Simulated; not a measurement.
BaSi$_{2}$: what symmetry allows forces and stress to be

```yaml
crystal:
  lattice:
    - [3.97585, 0.00000, 0.00000]
    - [-1.98793, 3.44319, 0.00000]
    - [0.00000, 0.00000, 5.07640]
  atoms:
    - { symbol: Ba, position: [0.00000, 0.00000, 0.00000] }
    - { symbol: Si, position: [0.33333, 0.66667, 0.40902] }
    - { symbol: Si, position: [0.66667, 0.33333, 0.59098] }
```

Computed with DFT PBE, scalar-relativistic, plane waves, PAW.

Settings: cutoff 420 eV, Γ-centred mesh 12×12×8 on the computed 3-atom cell, Gaussian smearing of 0.10 eV; no spin polarisation.

This distorted cell has space group P-3m1, with 12 operations.

Problem. Without a calculation: in which directions can each atom feel a force?

Solution. A force must be left unchanged by every operation that keeps its atom in place, so it lies in the space that those operations leave fixed. Atoms that the group maps onto each other feel forces of one size.
```csv
atom,site symmetry,operations at the site,equivalent to atom,allowed force (Cartesian)
Ba1,-3m.,12,1,none
Si2,3m.,6,2,"along (0.00, 0.00, 1.00)"
Si3,3m.,6,2,"along (0.00, 0.00, 1.00)"
```

That leaves 1 independent force component of 9. A relaxation in this cell that keeps the symmetry moves the atoms in these directions alone.

Problem. And the stress tensor?

Solution. It must be invariant under the point group, which leaves 2 independent components: yz, xz, xy vanish; xx = yy.

Problem. Do the computed values obey this?

Solution. Yes. Forces (eV/Å):
```
Ba1  0.000  0.000  0.000
Si2  0.000  0.000  1.277
Si3  0.000  0.000 -1.277
```

Stress (GPa, compression positive, xx yy zz yz xz xy): 6.84 6.84 7.92 0.00 0.00 0.00. The program imposes the same operations on density, forces and stress, so this confirms the analysis and is no independent test of the calculation.

Time and hardware: the PBE single point behind this (3 atoms in its input) took 26 s on one thread (processor not recorded). Launch command: `dft run input.yaml --threads 1 --pin off --max-ram 1331MiB --backend cpu --events-out ev --progress --plain --runs-dir out`. The program was a development build.
